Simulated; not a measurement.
Input and command of a plane-wave DFT calculation:

```yaml
crystal:
  lattice:
    - [3.1402421443, 0.0, 0.0]
    - [0.0, 3.1402421443, 0.0]
    - [0.0, 0.0, 3.1402421443]
  atoms:
    - { symbol: Ta, position: [0.5, 0.5, 0.5] }
    - { symbol: Ru, position: [0.0, 0.0, 0.0] }
basis:
  ecutwfc: 420
kpoints:
  mp_grid: { grid: [14, 14, 14] }
hamiltonian:
  xc: pbesol
scf:
  occupations: { method: gaussian, width: 0.1 }
output:
  forces: true
  stress: true
  eigenvalues: true
relax:
  adjacent_minimum: "off"
  f_tol: 0.01
  max_steps: 60
  cell: { stress_tol: 0.1 }
```

```bash
dft run input.yaml --threads 1 --pin off --max-ram 2560MiB --backend cpu --events-out ev --progress --plain --runs-dir out
```

Processor: Intel(R) Xeon(R) Platinum 8488C (Sapphire Rapids), 1 thread, on a host shared with other jobs.

Question: Estimate time, memory and problem size.

Answer: About 12 s on 1 thread of Intel(R) Xeon(R) Platinum 8488C (Sapphire Rapids), on a shared host, peak memory 0.44 GiB. It solves 19 bands at 120 k points (the mesh reduced by symmetry) with about 619 plane waves (on the last cell), in 25 SCF iterations over 4 ionic steps.
